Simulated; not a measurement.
# SrF2: how the settings move a single-point run

Question: which choices in the input matter for SrF2?

Program: an electronic-structure code. Level of theory: reference: DFT, PBEsol, all-electron PAW with datasets made for the crystal, scalar-relativistic. These are calculated values, not measurements.

**1. The system as given**

The structure is cubic, space group Fm-3m (No. 225). Conventional cell: a = 5.800 Å, b = 5.800 Å, c = 5.800 Å, α = 90.00°, β = 90.00°, γ = 90.00°. Sr (site symmetry m-3m) has 8 F at 2.51 Å as nearest neighbours. F (site symmetry -43m) has 4 Sr at 2.51 Å as nearest neighbours.

Coordinates:

```
CELL_PARAMETERS angstrom
0.00000 2.89980 2.89980
2.89980 0.00000 2.89980
2.89980 2.89980 0.00000
ATOMIC_POSITIONS crystal
Sr 0.00000 0.00000 0.00000
F 0.25000 0.25000 0.25000
F 0.75000 0.75000 0.75000
```

**2. Reference**

Contents of input.yaml:

```yaml
crystal:
  lattice:
    - [0.0, 2.8998, 2.8998]
    - [2.8998, 0.0, 2.8998]
    - [2.8998, 2.8998, 0.0]
  atoms:
    - { symbol: Sr, position: [0.0, 0.0, 0.0] }
    - { symbol: F, position: [0.25, 0.25, 0.25] }
    - { symbol: F, position: [0.75, 0.75, 0.75] }
kpoints:
  mp_grid: { grid: [7, 7, 7] }
  band_path:
    path:
      - [0.0, 0.0, 0.0]
      - [0.5, 0.0, 0.5]
      - [0.625, 0.25, 0.625]
      - [0.375, 0.375, 0.75]
      - [0.0, 0.0, 0.0]
      - [0.5, 0.5, 0.5]
      - [0.5, 0.25, 0.75]
      - [0.5, 0.0, 0.5]
    npoints: 8
scf:
  occupations: { method: fermi_dirac, width: 0.01 }
hamiltonian:
  xc: pbesol
  pseudopotentials: { kind: all_electron, datasets: crystal }
output:
  forces: true
  stress: true
  eigenvalues: true
  efg: { contact_densities: true }
```

Command:

```bash
$ dft run input.yaml --threads 1 --pin off --max-ram 4096MiB --backend cpu --events-out ev --progress --plain --runs-dir out
```

The main lines of its log:

```text
[...]
Basis set: ecut = 280 eV, 531 PW (Γ), exchange–correlation on 48×48×48 points (8 copies of the dense FFT grid, shifted against one another)
[...]
k-points: 20 of 343
[...]
SCF iter   1: F=—  HF=-91896.358214 eV  |F-HF|=—  |Δ(HF+E_count)|=         —  Δρ=9.41e-2  dr2=4.48e0  ethr=1.83e-2  ⟨swp⟩=2.0  Hψ=1766  notcnv=0
preconditioner: auto → none  [insulator: Δε(μ)=8.506 eV  Ē_g=18.558 eV  σ=0.010 eV  W_gap=1.00  n_scr=14 (ndim 8)  ℏωp=24.9 eV  f_vac=0.000  D(μ)=0.00/eV (n_scr^D=0)  ε∞_Penn≈2.8]
SCF iter   2: F=—  HF=-91895.399868 eV  |F-HF|=—  |Δ(HF+E_count)|=   9.58e-1  Δρ=4.88e-2  dr2=6.55e-1  ethr=1.83e-2  ⟨swp⟩=3.9  Hψ=906  notcnv=0
[...]
SCF iter   6: F=—  HF=-91895.123635 eV  |F-HF|=—  |Δ(HF+E_count)|=   4.69e-4  Δρ=4.33e-5  dr2=1.13e-6  ethr=1.94e-7  ⟨swp⟩=3.1  Hψ=767  notcnv=0
SCF iter   7: F=-91895.123635 eV  HF=-91895.123635 eV  |F-HF|=2.09e-8  |Δ(HF+E_count)|=   6.39e-8  Δρ=3.63e-6  dr2=6.92e-9  ethr=4.69e-9  ⟨swp⟩=3.0  Hψ=696  notcnv=0
[...]
SCF converged after 7 iterations
Free energy (F): -91895.123639 eV
[...]
E sigma→0 (E₀):  -91895.123639 eV
[...]
Fermi energy:    7.404887 eV
[...]
  P = ⅓ Tr σ = -1.4927 GPa (-14.927 kbar)
[...]
```

Wall time 7.5 s (1 thread of Arm Neoverse V1, shared host); peak memory 0.37 GiB.

**3. Again, with symmetry.detect false, mp_grid.grid [6, 6, 6], occupations.method cold, occupations.width 0.005**

Changes to input.yaml since step 2:

```diff
@@ -9,4 +9,5 @@
     - { symbol: F, position: [0.75, 0.75, 0.75] }
+  symmetry: { detect: false }
 kpoints:
-  mp_grid: { grid: [7, 7, 7] }
+  mp_grid: { grid: [6, 6, 6] }
   band_path:
@@ -23,3 +24,3 @@
 scf:
-  occupations: { method: fermi_dirac, width: 0.01 }
+  occupations: { method: cold, width: 0.005 }
 hamiltonian:
```

Command:

```bash
$ dft run input.yaml --threads 1 --pin off --max-ram 4096MiB --backend cpu --events-out ev --progress --plain --runs-dir out
```

The program printed:

```text
hamiltonian.pseudopotentials.datasets: crystal makes datasets for this crystal and solves the spheres of its atoms anew in each pass: cutoff 280.0 eV, the density's 1120.0 eV; for an error of 0.50 meV an atom under PBE, 1.5 meV for the cell; an energy difference from a run of another recipe may be off by several times the error for the cell, under r2SCAN by more, where some 0.1 meV an atom stays at smaller errors; F in spheres of 1.132 Å, 7 of its electrons in bands; Sr in spheres of 1.376 Å, 10 of its electrons in bands
Sr: output.efg is read without spin–orbit coupling, which moves field gradients at and beside such atoms by some per cent and up to a factor of two; PAW files take it under magnetization.noncollinear and magnetization.spin_orbit
Engine: dft
Pseudopotentials: kind: all_electron
Pseudopotential: Sr, paw, valence charge 10, recommended cutoff 280 eV (normal), Koelling and Harmon's equation, gaussian nucleus
Pseudopotential: F, paw, valence charge 7, recommended cutoff 280 eV (normal), Koelling and Harmon's equation, gaussian nucleus
Functional definition: PBEsol
  exchange = pbesol_x
  correlation = pbesol_c
Crystal: 3 atoms, lattice volume = 48.768 Å³
Basis set: ecut = 280 eV, 531 PW (Γ), exchange–correlation on 48×48×48 points (8 copies of the dense FFT grid, shifted against one another)
Bands: 16, of which v1, the nominal top of the filled ones, is band 12 counted from 1 (11 counted from 0)
Symmetry: 1 space group operations
k-points: 112 of 216 (time reversal used)
Non-local potential: Sr, projectors of the file, l = 0: 2, l = 1: 2, l = 2: 2
Non-local potential: F, projectors of the file, l = 0: 3, l = 1: 2
PAW form: soft (Blöchl's): semilocal exchange-correlation on the pseudo side does not see the compensation charge
PAW one-centre angular grid: Sr, 110 points (default); XC on its mesh's 1893 points in the sphere
PAW one-centre angular grid: F, 110 points (default); XC on its mesh's 1971 points in the sphere
Initial density: superposition of atomic densities (neutral atoms: chi_scale 0, normalization atom)
Initial wavefunctions: pseudopotential atomic-orbital guess
Functional: x = pbesol(κ = 0.804, μ = 0.12345679012345678), c = pbesol(β = 0.046)
iter 1 solved again at ethr=1.83e-2 eV; its pass at ethr=1.00e-1 eV (dr2=4.39e0 eV) is discarded
SCF iter   1: F=—  HF=-91896.358188 eV  |F-HF|=—  |Δ(HF+E_count)|=         —  Δρ=9.41e-2  dr2=4.48e0  ethr=1.83e-2  ⟨swp⟩=2.2  Hψ=9918  notcnv=0
preconditioner: auto → none  [insulator: Δε(μ)=8.497 eV  Ē_g=18.573 eV  σ=0.005 eV  W_gap=1.00  n_scr=14 (ndim 8)  ℏωp=24.9 eV  f_vac=0.000  D(μ)=0.00/eV (n_scr^D=0)  ε∞_Penn≈2.8]
SCF iter   2: F=—  HF=-91895.399550 eV  |F-HF|=—  |Δ(HF+E_count)|=   9.59e-1  S|Δr|=    0.00e0  Δρ=4.88e-2  dr2=6.55e-1  ethr=1.83e-2  ⟨swp⟩=3.9  Hψ=5086  notcnv=0  defer=6
SCF iter   3: F=—  HF=-91895.093364 eV  |F-HF|=—  |Δ(HF+E_count)|=   3.06e-1  S|Δr|=    0.00e0  Δρ=1.14e-2  dr2=9.52e-2  ethr=2.73e-3  ⟨swp⟩=3.5  Hψ=4986  notcnv=0
iter 4 solved again at ethr=2.01e-6 eV; its pass at ethr=3.97e-4 eV (dr2=4.82e-4 eV) is discarded
SCF iter   4: F=—  HF=-91895.122538 eV  |F-HF|=—  |Δ(HF+E_count)|=   2.92e-2  S|Δr|=    0.00e0  Δρ=1.22e-3  dr2=5.02e-4  ethr=2.01e-6  ⟨swp⟩=4.1  Hψ=11397  notcnv=0
SCF iter   5: F=—  HF=-91895.123166 eV  |F-HF|=—  |Δ(HF+E_count)|=   6.27e-4  S|Δr|=    0.00e0  Δρ=3.47e-4  dr2=4.44e-5  ethr=2.01e-6  ⟨swp⟩=4.2  Hψ=4590  notcnv=0
SCF iter   6: F=—  HF=-91895.123635 eV  |F-HF|=—  |Δ(HF+E_count)|=   4.69e-4  S|Δr|=    0.00e0  Δρ=4.17e-5  dr2=1.06e-6  ethr=1.85e-7  ⟨swp⟩=4.0  Hψ=4586  notcnv=0
SCF iter   7: F=-91895.123635 eV  HF=-91895.123635 eV  |F-HF|=6.10e-8  |Δ(HF+E_count)|=   1.42e-7  S|Δr|=    0.00e0  Δρ=1.33e-5  dr2=7.09e-8  ethr=4.40e-9  ⟨swp⟩=3.0  Hψ=3943  notcnv=0
SCF 1 converged in 7 iterations: F = -91895.123638 eV  dr2 = 7.09e-8
  Residual-converged pass: ⟨swp⟩=4.0  Hψ=5206  notcnv=0  max |occ|·‖R‖ = 6.0e-6 eV (tolerance 6.5e-6 eV)  dr2=7.31e-8  dr2_onsite=5.32e-8  max |Δocc| = 0.0e0
NSCF: frozen V_eff on 57 k-points
SCF converged after 7 iterations
Stability not checked: this state was not tested for a lower state beside it, because cold or Methfessel-Paxton smearing, or corrected tetrahedra, fill the levels in a way that the test cannot read (fill_not_monotonic; see scf.lower_state_search)
Free energy (F): -91895.123638 eV
Harris-Foulkes:  -91895.123639 eV  (|F-HF|=6.10e-8)
Internal energy: -91895.123638 eV  (E = F + TS)
E sigma→0 (E₀):  -91895.123638 eV
Past the cutoff: the bands carry plane waves up to 1.75 times it, of which those up to 1.5 times it add -0.000237 eV an atom, each by itself; the spheres take 0.000232 eV an atom off the energy for waves past 1.75 times it
By the cutoff:   a pressure is off by up to 0.007 GPa (1.2 times the spheres' own share and the shells' term, over an atom's volume, and 0.004 GPa: a bound that held against runs at twice the plane waves)
Past the cutoffs: a stress includes 0.0027 GPa for waves and charges beyond them, in addition to the slope of what the spheres take
In the spheres:  the bands' charges fall short by 4.6e-7 e at most (sound up to 1e-3)
Fermi energy:    7.407749 eV
Step filling:    the computed levels leave a gap of 6.7790 eV = 1355.8 smearing widths at the electron count; against every level under it full and every level over it empty, smearing changes F+E_penalty+E_count by +0.00e0 meV and its σ→0 estimate by +0.00e0 meV
--- Per-component energies (eV) ---
  The terms above E_closure are by the made datasets' own strengths, without shells solved beside the bands.
--- Forces (eV/Å), atoms counted from 1 ---
  atom   1  Sr     0.00000020    -0.00000222    -0.00000020
  atom   2  F     -0.00000023    -0.00000063     0.00000006
  atom   3  F      0.00000019     0.00000037    -0.00000019
  max |Σ_I F_I| component: 2.48e-6 eV/Å
--- Stress (GPa, compression-positive) ---
       -1.492746       0.000001      -0.000002
        0.000001      -1.492747      -0.000001
       -0.000002      -0.000001      -1.492755
  P = ⅓ Tr σ = -1.4927 GPa (-14.927 kbar)
--- PAW observables at the nuclei: V_zz in 10²¹ V/m², potentials from the cell's mean, atoms counted from 1 ---
  atom   1  Sr V_zz =    +0.000029   η = 0.8049   by run symmetry: not_imposed
            electrostatic potential = -5506.491986 V   contact ρ = 400444.764494 e/Å³
  atom   2  F  V_zz =    -0.000010   η = 0.7745   by run symmetry: not_imposed
            electrostatic potential = -737.181252 V   contact ρ = 3109.939540 e/Å³
  atom   3  F  V_zz =    +0.000009   η = 0.9259   by run symmetry: not_imposed
            electrostatic potential = -737.179796 V   contact ρ = 3109.938550 e/Å³
--- Band table (eV; the first three rows and the last of 112) ---
  k-point 0: bands = ["-25.9816", "-15.2453", "-14.8309", "-7.9118", "-7.9118", "-7.9118", "2.2896", "2.2896", "2.2896", "3.9130", "3.9130", "3.9130", "10.7936", "14.0560"]
  k-point 1: bands = ["-25.9666", "-15.2730", "-14.8755", "-7.9333", "-7.9333", "-7.8884", "2.4075", "2.4075", "2.5372", "3.6618", "3.8323", "3.8323", "11.4511", "14.0710"]
  k-point 2: bands = ["-25.9365", "-15.2977", "-14.9985", "-7.9757", "-7.9757", "-7.8304", "2.6570", "2.6570", "3.0281", "3.2616", "3.6660", "3.6660", "12.7815", "14.1289"]
  k-point 111: bands = ["-25.9213", "-15.2815", "-15.0898", "-7.9965", "-7.9965", "-7.7965", "2.7938", "2.7938", "3.0895", "3.2795", "3.5753", "3.5753", "14.1137", "14.1321"]
```

Run time: 30 s. Hardware: 1 thread of Arm Neoverse V1, shared host; peak memory 0.61 GiB.

Changing the use of symmetry, k-point mesh and smearing moves the energy by 0.0 meV/atom (σ→0 values), and the gap on the mesh goes from 6.80 to 6.78 eV. A gap read on a mesh depends on which points the mesh holds, so that change can be sampling alone. Cost: the same number of cycles, 30 s against 7.5 s.

**4. Again, with xc r2scan**

Changes to input.yaml since step 2:

```diff
@@ -25,3 +25,3 @@
 hamiltonian:
-  xc: pbesol
+  xc: r2scan
   pseudopotentials: { kind: all_electron, datasets: crystal }
```

Command:

```bash
$ dft run input.yaml --threads 1 --pin off --max-ram 4096MiB --backend cpu --events-out ev --progress --plain --runs-dir out
```

The program printed:

```text
hamiltonian.pseudopotentials.datasets: crystal makes datasets for this crystal and solves the spheres of its atoms anew in each pass: cutoff 280.0 eV, the density's 1960.0 eV; for an error of 0.50 meV an atom under PBE, 1.5 meV for the cell; an energy difference from a run of another recipe may be off by several times the error for the cell, under r2SCAN by more, where some 0.1 meV an atom stays at smaller errors; F in spheres of 1.132 Å, 7 of its electrons in bands; Sr in spheres of 1.376 Å, 10 of its electrons in bands
Sr: output.efg is read without spin–orbit coupling, which moves field gradients at and beside such atoms by some per cent and up to a factor of two; PAW files take it under magnetization.noncollinear and magnetization.spin_orbit
Engine: dft
Pseudopotentials: kind: all_electron
Pseudopotential: Sr, paw, valence charge 10, recommended cutoff 280 eV (normal), Koelling and Harmon's equation, gaussian nucleus
Pseudopotential: F, paw, valence charge 7, recommended cutoff 280 eV (normal), Koelling and Harmon's equation, gaussian nucleus
Functional definition: r2SCAN
  parameter k0 = 0.174
  parameter k1 = 0.065
  parameter a1 = 4.9479
  exchange = r2scan_x(k0 = k0, k1 = k1, a1 = a1)
  correlation = r2scan_c
Crystal: 3 atoms, lattice volume = 48.768 Å³
Basis set: ecut = 280 eV, 531 PW (Γ), exchange–correlation on 90×90×90 points (27 copies of the dense FFT grid, shifted against one another)
Bands: 16, of which v1, the nominal top of the filled ones, is band 12 counted from 1 (11 counted from 0)
Symmetry: 48 space group operations
Space group: Fm-3m (ITA 225), of the structure as read, at distance tolerance 3.7e-5 Å
k-points: 20 of 343
Non-local potential: Sr, projectors of the file, l = 0: 2, l = 1: 2, l = 2: 2
Non-local potential: F, projectors of the file, l = 0: 3, l = 1: 2
PAW form: soft (Blöchl's): semilocal exchange-correlation on the pseudo side does not see the compensation charge
PAW one-centre angular grid: Sr, 302 points (default); XC on its mesh's 1893 points in the sphere
PAW one-centre angular grid: F, 302 points (default); XC on its mesh's 1971 points in the sphere
Initial density: superposition of atomic densities (neutral atoms: chi_scale 0, normalization atom)
Initial wavefunctions: pseudopotential atomic-orbital guess
Functional: x = r2scan, c = r2scan; τ floored in thin density (d = 2e-4 eV/Å³)
iter 1 solved again at ethr=2.33e-2 eV; its pass at ethr=1.00e-1 eV (dr2=5.59e0 eV) is discarded
SCF iter   1: F=—  HF=-91982.341935 eV  |F-HF|=—  |Δ(HF+E_count)|=         —  Δρ=1.08e-1  dr2=5.70e0  dr2_τ=4.63e-2  ethr=2.33e-2  ⟨swp⟩=2.4  Hψ=1771  notcnv=0
preconditioner: auto → none  [insulator: Δε(μ)=9.710 eV  Ē_g=20.052 eV  σ=0.010 eV  W_gap=1.00  n_scr=14 (ndim 8)  ℏωp=24.9 eV  f_vac=0.000  D(μ)=0.00/eV (n_scr^D=0)  ε∞_Penn≈2.5]
iter 2 solved again at ethr=1.66e-3 eV; its pass at ethr=2.33e-2 eV (dr2=3.99e-1 eV) is discarded
SCF iter   2: F=—  HF=-91980.972874 eV  |F-HF|=—  |Δ(HF+E_count)|=    1.37e0  Δρ=4.00e-2  dr2=4.05e-1  dr2_τ=2.11e-2  ethr=1.66e-3  ⟨swp⟩=2.8  Hψ=1549  notcnv=0  defer=1
SCF iter   3: F=—  HF=-91980.815245 eV  |F-HF|=—  |Δ(HF+E_count)|=   1.58e-1  Δρ=1.30e-2  dr2=1.14e-1  dr2_τ=1.10e-3  ethr=1.66e-3  ⟨swp⟩=3.9  Hψ=917  notcnv=0
SCF iter   4: F=—  HF=-91980.826936 eV  |F-HF|=—  |Δ(HF+E_count)|=   1.17e-2  Δρ=4.57e-3  dr2=1.44e-2  dr2_τ=4.09e-6  ethr=4.75e-4  ⟨swp⟩=3.0  Hψ=873  notcnv=0
SCF iter   5: F=—  HF=-91980.832179 eV  |F-HF|=—  |Δ(HF+E_count)|=   5.24e-3  Δρ=9.16e-4  dr2=5.82e-4  dr2_τ=2.24e-6  ethr=6.01e-5  ⟨swp⟩=3.6  Hψ=778  notcnv=0
SCF iter   6: F=—  HF=-91980.839416 eV  |F-HF|=—  |Δ(HF+E_count)|=   7.24e-3  Δρ=5.69e-4  dr2=2.62e-5  dr2_τ=4.37e-5  ethr=2.42e-6  ⟨swp⟩=3.1  Hψ=985  notcnv=0  defer=1
SCF iter   7: F=—  HF=-91980.839506 eV  |F-HF|=—  |Δ(HF+E_count)|=   9.00e-5  Δρ=1.68e-4  dr2=5.90e-6  dr2_τ=1.07e-7  ethr=1.09e-7  ⟨swp⟩=3.0  Hψ=822  notcnv=0
SCF iter   8: F=—  HF=-91980.839508 eV  |F-HF|=—  |Δ(HF+E_count)|=   2.78e-6  Δρ=1.68e-5  dr2=1.21e-7  dr2_τ=6.61e-9  ethr=2.46e-8  ⟨swp⟩=3.0  Hψ=679  notcnv=0
SCF iter   9: F=-91980.839508 eV  HF=-91980.839508 eV  |F-HF|=6.55e-10  |Δ(HF+E_count)|=   2.26e-8  Δρ=1.46e-6  dr2=8.03e-10  dr2_τ=3.58e-11  ethr=5.02e-10  ⟨swp⟩=3.9  Hψ=755  notcnv=0
SCF 1 converged in 9 iterations: F = -91980.839509 eV  dr2 = 8.03e-10
  Residual-converged pass: ⟨swp⟩=3.1  Hψ=593  notcnv=0  max |occ|·‖R‖ = 6.3e-6 eV (tolerance 6.5e-6 eV)  dr2=7.95e-10  dr2_τ=3.78e-11  dr2_onsite=1.27e-9  max |Δocc| = 0.0e0
NSCF: frozen V_eff on 57 k-points
SCF converged after 9 iterations
Free energy (F): -91980.839509 eV
Harris-Foulkes:  -91980.839509 eV  (|F-HF|=6.55e-10)
Internal energy: -91980.839509 eV  (E = F + TS)
E sigma→0 (E₀):  -91980.839509 eV
Past the cutoff: the bands carry plane waves up to 2.50 times it, of which those up to 1.5 times it add -0.001188 eV an atom, each by itself; the spheres take 0.000512 eV an atom off the energy for waves past 2.50 times it
Past the cutoffs: a stress includes 0.0087 GPa for waves and charges beyond them, in addition to the slope of what the spheres take
In the spheres:  the bands' charges fall short by 9.2e-7 e at most (sound up to 1e-3)
Fermi energy:    7.346519 eV
--- Per-component energies (eV) ---
  The terms above E_closure are by the made datasets' own strengths, without shells solved beside the bands.
--- Forces (eV/Å), atoms counted from 1 ---
  atom   1  Sr    -0.00000000    -0.00000000    -0.00000000
  atom   2  F      0.00000000     0.00000000     0.00000000
  atom   3  F     -0.00000000     0.00000000     0.00000000
  max |Σ_I F_I| component: 6.94e-18 eV/Å
--- Stress (GPa, compression-positive) ---
       -0.370734      -0.000000       0.000000
        0.000000      -0.370734      -0.000000
        0.000000       0.000000      -0.370734
  P = ⅓ Tr σ = -0.3707 GPa (-3.707 kbar)
--- PAW observables at the nuclei: V_zz in 10²¹ V/m², potentials from the cell's mean, atoms counted from 1 ---
  atom   1  Sr V_zz =    -0.000000   η = 0.0000   by run symmetry: forbidden
            electrostatic potential = -5508.563374 V   contact ρ = 400512.855538 e/Å³
  atom   2  F  V_zz =    -0.000000   η = 0.0000   by run symmetry: forbidden
            electrostatic potential = -738.909131 V   contact ρ = 3120.102614 e/Å³
  atom   3  F  V_zz =    -0.000000   η = 0.0000   by run symmetry: forbidden
            electrostatic potential = -738.909131 V   contact ρ = 3120.102614 e/Å³
--- Band table (eV; the first three rows and the last of 20) ---
  k-point 0: bands = ["-27.3383", "-16.9504", "-16.5717", "-8.6184", "-8.6184", "-8.6184", "1.8854", "1.8854", "1.8854", "3.4565", "3.4565", "3.4565", "11.1322", "14.4850"]
  k-point 1: bands = ["-27.3265", "-16.9696", "-16.6022", "-8.6341", "-8.6341", "-8.6051", "1.9712", "1.9712", "2.0647", "3.2777", "3.3984", "3.3984", "11.6140", "14.4829"]
  k-point 2: bands = ["-27.3000", "-16.9947", "-16.6902", "-8.6688", "-8.6688", "-8.5686", "2.1731", "2.1731", "2.4648", "2.9389", "3.2639", "3.2639", "12.6877", "14.5008"]
  k-point 19: bands = ["-27.2561", "-16.9604", "-16.9069", "-8.8117", "-8.6248", "-8.5192", "1.9347", "2.3117", "2.8592", "2.9711", "3.3584", "3.4610", "12.6261", "15.1187"]
```

It took 13 s on 1 thread of Arm Neoverse V1, shared host; peak memory 0.5 GiB.

A change of functional puts the total energy on another scale; the pressure goes from -1.5 to -0.4 GPa and the gap on the mesh goes from 6.80 to 7.60 eV. At this fixed cell a higher pressure means that this functional prefers a larger volume than the reference. Meta-GGAs of this kind usually give somewhat wider gaps than GGAs. Cost: 9 SCF cycles against 7, 13 s against 7.5 s.

**5. Side by side**

```csv
run,ending,energy change,pressure (GPa),gap (eV),force (eV/Å),cycles,time
reference,converged,0,-1.5,6.80,0.00,7,7.5 s
"1: symmetry.detect false, mp_grid.grid [6, 6, 6], occupations.method cold, occupations.width 0.005",converged,0.0 meV/atom (σ→0),-1.5,6.78,0.00,7,30 s
2: xc r2scan,converged,not comparable,-0.4,7.60,0.00,9,13 s
```

Residual by cycle in the longest SCF loop of each run; runs are numbered as in the table. The quantity is the density residual dr2, in eV.

```csv
cycle,reference,run 1,run 2
1,4.48,4.48,5.7
2,0.655,0.655,0.405
3,0.0954,0.0952,0.114
4,5.3e-4,5.0e-4,0.0144
5,4.6e-5,4.4e-5,5.8e-4
6,1.1e-6,1.1e-6,2.6e-5
7,6.9e-9,7.1e-8,5.9e-6
8,-,-,1.2e-7
9,-,-,8.0e-10
```

What this shows: Among the runs that keep the physical model, none moves the energy noticeably. Of the variants the dearest is «symmetry.detect false, mp_grid.grid [6, 6, 6], occupations.method cold, occupations.width 0.005» (30 s), the cheapest «xc r2scan» (13 s), on a shared host.

